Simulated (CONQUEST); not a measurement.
Crystal: Ge.

```
Ge
1.0
     4.00068    0.00000    0.00000
     0.00000    4.00068    0.00000
     0.00000    0.00000    5.65782
Ge
4
Direct
  0.00000 0.50000 0.25000
  0.50000 0.00000 0.75000
  0.00000 0.00000 0.50000
  0.50000 0.50000 0.00000
```

```yaml
Program: CONQUEST 1.3
Task: single point
Functional: PBE
Potentials_or_basis: PseudoDojo NC PBE, DZP, grid cutoff 120 Ha
k_mesh: 7 × 7 × 5
Occupations: fermi-dirac, width 0.05 eV
Spin: no spin polarisation
```

On this cell: pressure 4.2 GPa; largest force zero by symmetry; band gap on the k mesh none (metal or under the smearing width).

The same run follows on a disturbed copy (atoms moved at random, drawn with an rms of 0.05 Å):

```
Ge
1.0
     4.00068    0.00000    0.00000
     0.00000    4.00068    0.00000
     0.00000    0.00000    5.65782
Ge
4
Direct
  0.00045 0.51385 0.24711
  0.50045 0.01385 0.74711
  0.00157 0.00202 0.49142
  0.50157 0.50203 0.99142
```

Q: What changes?

A: The energy (extrapolated to zero smearing) moves by +9.8 meV/atom; pressure 4.3 GPa; largest force 0.717 eV/Å; band gap on the k mesh none (metal or under the smearing width).

Forces in eV/Å, atoms in the order of the input:
```
Ge   0.046 -0.596 -0.395
Ge   0.046 -0.596 -0.395
Ge  -0.040  0.593  0.395
Ge  -0.040  0.593  0.395
```

Caveats: the basis of atomic orbitals isn't converged, which shifts pressures, moduli and gaps; the box holds several primitive cells, so bands are folded and the points are those of the box's own zone (some runs); the run breaks the cell's symmetry a little (some runs).

Time and hardware: of two timed runs behind this (PBE single point), the shorter took 39 s of wall time and the longer 40 s, on one thread of AMD EPYC 9R45 (Zen 5) or Intel Xeon 6975P-C (Granite Rapids). Launch command: `Conquest`. The hosts were shared with other jobs, which can slow a run.
